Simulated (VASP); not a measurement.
# IrRu under changes of volume

One of the cells (13.702 Å³/atom); the others are scaled copies at fixed shape and fractional positions:

```xyz
2
Lattice="1.3407 0.7740 4.4013 -1.3407 0.7740 4.4013 0.0000 -1.5481 4.4013" Properties=species:S:1:pos:R:3 pbc="T T T"
Ir    0.0000   -1.5481    4.4013
Ru    0.0000    0.0000    6.6019
```

The cell comes from a database or a generator and needn't be the stable form of this composition.

- Program: VASP 6.6.1
- Functional: PBEsol
- Potentials or basis: VASP PAW PBE potentials, release 64 (Ir, Ru_pv)
- Cutoff: 520 eV
- k mesh: 10 × 10 × 10
- Occupations: fermi-dirac, width 0.05 eV
- Spin: no spin polarisation

| volume (Å³/atom) | energy over the lowest point (meV/atom) | pressure (GPa) |
| --- | --- | --- |
| 13.154 | ? | ? |
| 13.428 | 6.60 | 7.8 |
| 13.702 | 0.00 | 0.0 |
| 13.976 | 6.05 | -7.0 |
| 14.250 | 23.31 | -13.2 |

Q: What does the run at 13.154 Å³/atom give?

A: Energy over the lowest point 27.47 meV/atom; pressure 16.7 GPa.

Worked out: A Birch-Murnaghan fit of order 2 (a polynomial in V^(-2/3)) to the other rows has its minimum at 13.70 Å³/atom with B0 = V·E''(V) = 366 GPa at fixed shape and positions, which overstates the stiffness. It gives 26.99 meV/atom at 13.154 Å³/atom, against the run's 27.47, and -dE/dV = 16.3 GPa, against 16.7.

Energies are extrapolated to zero smearing.

Caveats: the PAW data sets were made with another functional, which shifts forces and pressure a little.

Cost: 5 timed runs behind this (PBEsol equation of state; inputs of 2 atoms) took 1.7 to 1.9 min of wall time each (median 1.8 min), on one MPI rank of Intel Xeon Platinum 8488C (Sapphire Rapids). Launch command: `mpirun -np 1 vasp_std > vasp.out`. The hosts were shared with other jobs.
